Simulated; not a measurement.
## Sr2CoCu2S2O2: levels along high-symmetry lines

```yaml
crystal:
  lattice:
    - [-1.99564, 1.99564, 8.85778]
    - [1.99564, -1.99564, 8.85778]
    - [1.99564, 1.99564, -8.85778]
  atoms:
    - { symbol: Sr, position: [0.59233, 0.59233, 0.00000] }
    - { symbol: Sr, position: [0.40767, 0.40767, 0.00000] }
    - { symbol: Co, position: [0.00000, 0.00000, 0.00000] }
    - { symbol: Cu, position: [0.25000, 0.75000, 0.50000] }
    - { symbol: Cu, position: [0.75000, 0.25000, 0.50000] }
    - { symbol: S, position: [0.17119, 0.17119, 0.00000] }
    - { symbol: S, position: [0.82881, 0.82881, 0.00000] }
    - { symbol: O, position: [0.00000, 0.50000, 0.50000] }
    - { symbol: O, position: [0.50000, 0.00000, 0.50000] }
```

Atoms are numbered in the order listed.

The conventional cell has a = 3.991 Å, b = 3.991 Å, c = 17.716 Å, α = 90.00°, β = 90.00°, γ = 90.00°. Sr (atom 1) has 4 O at 2.58 Å as nearest neighbours. Co (atom 3) has 4 O at 2.00 Å as nearest neighbours. Around Cu (atom 4) lie 4 S at 2.44 Å. S (atom 6) is surrounded by 4 Cu at 2.44 Å. O (atom 8) is surrounded by 2 Co at 2.00 Å.

The cell is COD entry 4105699, as deposited and not checked against the literature; nothing was relaxed.

Semilocal functionals without U often leave such compounds metallic or with too small a gap, and the real magnetic order may differ.

The program flagged that states of this open shell with less symmetry than the crystal's exist; other states may lie lower.

Method: DFT, r2SCAN, all-electron LAPW, scalar-relativistic.

Settings: a Γ-centred 10×10×10 k mesh, Fermi–Dirac smearing of 0.05 eV, basis error target 0.5 meV/atom, spin-polarised from start moments Co3 2 μB, ending with a cell moment of 2.75 μB.

Points in fractions of the reciprocal vectors of this cell: Γ (0, 0, 0), X (0, 0, 0.5), P (0.25, 0.25, 0.25), N (0, 0.5, 0), M (0.5, 0.5, -0.5), S (0.263, 0.737, -0.263), S0 (-0.263, 0.263, 0.263). The path joins them by straight lines in the order Γ–X–P–N–Γ–M–S–S0–Γ; legs that retrace an earlier one aren't tabulated. Energies are in eV from the Fermi level.

(1) Is there a gap?

(2) List the levels between -20 and 6.5 eV at the symmetry points.

## Answers

(1) none: bands cross the Fermi level, a metal.

(2) 
Γ spin-up: -19.41, -17.95 (×2), -17.85, -17.84 (×2), -17.65, -15.17, -14.57, -6.87, -6.14, -5.67 (×2), -5.29 (×2), -4.92 (×2), -4.45, -4.33, -4.13, -4.06, -3.96, -3.50, -3.24 (×2), -3.10 (×2), -3.09, -2.92, -2.69, -2.57 (×2), -2.31, -1.69, -1.21 (×2), 0.86, 1.81, 1.89, 2.05, 3.10, 4.96, 5.15 (×2), 5.29, 5.47 (×2), 6.40
Γ spin-down: -19.18, -17.96 (×2), -17.85, -17.84 (×2), -17.61, -15.13, -14.53, -6.73, -6.08, -5.47 (×2), -5.26 (×2), -4.90 (×2), -4.25, -4.06, -3.95, -3.09, -3.06, -2.99 (×2), -2.67, -2.57 (×2), -2.31, -1.81 (×2), -1.66, -1.19 (×2), -0.44, 0.32, 0.90, 1.82, 1.90, 1.97, 2.07, 3.55, 5.20 (×2), 5.45 (×2), 5.47, 5.57, 6.41
X spin-up: -18.36, -18.09 (×2), -17.73, -17.40 (×2), -14.52, -14.51, -7.82, -6.95 (×2), -6.94, -6.46, -5.48, -5.29 (×2), -5.15, -4.90, -4.89, -3.57 (×2), -3.52, -3.50, -3.17, -2.90 (×2), -2.88 (×2), -2.78, -2.62, -2.19 (×2), -1.68 (×2), 0.75, 2.07, 2.71, 3.47, 3.64, 4.41, 5.62, 5.66, 5.67, 6.29
X spin-down: -18.35, -18.09 (×2), -17.73, -17.35 (×2), -14.48, -14.47, -7.42, -6.93 (×2), -5.56, -5.27 (×2), -5.24, -5.10, -4.86, -4.53, -4.52, -3.55 (×2), -3.49, -3.46, -2.90 (×2), -2.85 (×2), -2.47, -2.18 (×2), -0.62 (×2), 0.91, 1.10, 2.16, 3.10, 3.50, 3.67, 3.85, 4.55, 5.68, 5.71, 5.97, 6.46
P spin-up: -18.36, -18.09 (×2), -17.73, -17.39 (×2), -14.52, -14.51, -7.82, -6.95 (×3), -6.46, -5.48, -5.29 (×2), -5.15, -4.90 (×2), -3.57 (×2), -3.52, -3.50, -3.17, -2.90 (×2), -2.87 (×2), -2.78, -2.63, -2.19 (×2), -1.68 (×2), 0.75, 2.05, 2.78, 3.55 (×2), 4.29, 5.64 (×2), 5.89, 6.16
P spin-down: -18.35, -18.09 (×2), -17.73, -17.35 (×2), -14.48, -14.47, -7.42, -6.93 (×2), -5.56, -5.27 (×2), -5.24, -5.09, -4.87, -4.52 (×2), -3.55 (×2), -3.49, -3.46, -2.90 (×2), -2.85 (×2), -2.47, -2.18 (×2), -0.62 (×2), 0.96, 1.04, 2.16, 3.16, 3.58 (×2), 3.85, 4.44, 5.70 (×2), 6.20, 6.29
N spin-up: -18.21, -17.92, -17.81, -17.77, -17.76, -17.55, -14.57, -14.56, -7.26, -6.81, -6.72, -5.67, -5.59, -5.29, -5.28, -5.18, -4.97, -4.84, -4.12, -3.98, -3.89, -3.33, -3.32, -3.23 (×2), -3.17, -3.14, -3.12, -2.72, -2.15, -1.91, -1.79, -1.75, -1.72, -1.42, 1.69, 1.94, 2.67, 3.32, 4.10, 4.23, 4.94, 5.39, 5.43, 5.63, 5.68, 6.27
N spin-down: -19.94, -18.21, -17.92, -17.81, -17.77, -17.71, -17.50, -14.53, -14.53, -6.81, -6.70, -6.22, -5.26, -5.24 (×2), -5.16, -4.67 (×2), -4.53, -3.91, -3.85, -3.32, -3.31, -3.25, -3.21, -3.13, -3.12, -2.10, -1.92, -1.89, -1.73, -1.51, -0.68, 0.66, 1.22, 1.66, 1.71, 2.01, 2.69, 3.60, 4.11, 4.28, 5.01, 5.45, 5.52, 5.68, 6.04
M spin-up: -19.41, -17.95 (×2), -17.90, -17.84 (×2), -17.60, -15.20, -14.54, -6.96, -5.89, -5.65 (×2), -5.30 (×2), -4.93 (×2), -4.48, -4.45, -4.10, -4.06, -3.96, -3.50, -3.24 (×2), -3.14, -3.11 (×2), -2.96, -2.69, -2.54 (×2), -2.31, -1.87, -1.22 (×2), 1.45, 1.47, 1.71, 2.56, 3.28, 4.90, 5.14 (×2), 5.27, 5.34, 5.48, 5.49, 6.17 (×2)
M spin-down: -19.18, -17.96 (×2), -17.89, -17.84 (×2), -17.56, -15.17, -14.49, -6.92, -5.69, -5.44 (×2), -5.28 (×2), -4.91 (×2), -4.39, -4.02, -3.95, -3.13, -3.01 (×2), -2.94, -2.67, -2.51 (×2), -2.35, -2.31, -1.87 (×2), -1.15 (×2), -0.44, 0.90, 1.46, 1.48, 1.50, 1.93, 2.58, 3.80, 5.18 (×2), 5.27, 5.34, 5.43, 5.49, 5.60, 6.18 (×2)
S spin-up: -18.21, -17.92, -17.81, -17.78, -17.76, -17.55, -14.60, -14.54, -7.24, -6.80, -6.71, -5.67, -5.54, -5.42, -5.28, -5.19, -4.90, -4.83, -4.13, -3.99, -3.88, -3.38, -3.28, -3.24, -3.21, -3.17, -3.13, -3.13, -2.72, -2.17, -1.95, -1.78, -1.69 (×2), -1.46, 1.67, 1.96, 2.61, 3.30, 4.15, 4.19, 5.03, 5.37, 5.40, 5.67, 5.70, 6.46
S spin-down: -19.93, -18.21, -17.92, -17.81, -17.78, -17.71, -17.49, -14.56, -14.50, -6.77, -6.71, -6.20, -5.44, -5.23, -5.17, -5.10, -4.70, -4.66, -4.50, -3.90, -3.86, -3.37, -3.26 (×2), -3.20, -3.14, -3.11, -2.09, -1.98, -1.82, -1.76, -1.48, -0.69, 0.66, 1.10, 1.65, 1.89, 1.97, 2.79, 3.35, 4.17, 4.21, 5.10, 5.42, 5.73, 5.79, 5.91
S0 spin-up: -18.21, -17.92, -17.81, -17.78, -17.76, -17.55, -14.60, -14.54, -7.24, -6.80, -6.71, -5.67, -5.54, -5.42, -5.28, -5.19, -4.90, -4.83, -4.13, -3.99, -3.88, -3.38, -3.28, -3.24, -3.21, -3.17, -3.13, -3.13, -2.72, -2.17, -1.95, -1.78, -1.69 (×2), -1.46, 1.67, 1.96, 2.61, 3.30, 4.15, 4.19, 5.03, 5.37, 5.40, 5.67, 5.70, 6.46
S0 spin-down: -19.93, -18.21, -17.92, -17.81, -17.78, -17.71, -17.49, -14.56, -14.50, -6.77, -6.71, -6.20, -5.44, -5.23, -5.17, -5.10, -4.70, -4.66, -4.50, -3.90, -3.86, -3.37, -3.26 (×2), -3.20, -3.14, -3.11, -2.09, -1.98, -1.82, -1.76, -1.48, -0.69, 0.66, 1.10, 1.65, 1.89, 1.97, 2.79, 3.35, 4.17, 4.21, 5.10, 5.42, 5.73, 5.79, 5.91

Timing: the run behind this (9 atoms in its input) took 33 min of wall time on 4 threads of Intel Xeon Platinum 8375C (Ice Lake), with a peak memory of 14 GiB. Command: `dft run input.yaml --threads 4 --pin off --max-ram 16384MiB --backend cpu --events-out ev --progress --plain --runs-dir out`. The host was shared, so the time is rough. The program was a development build.
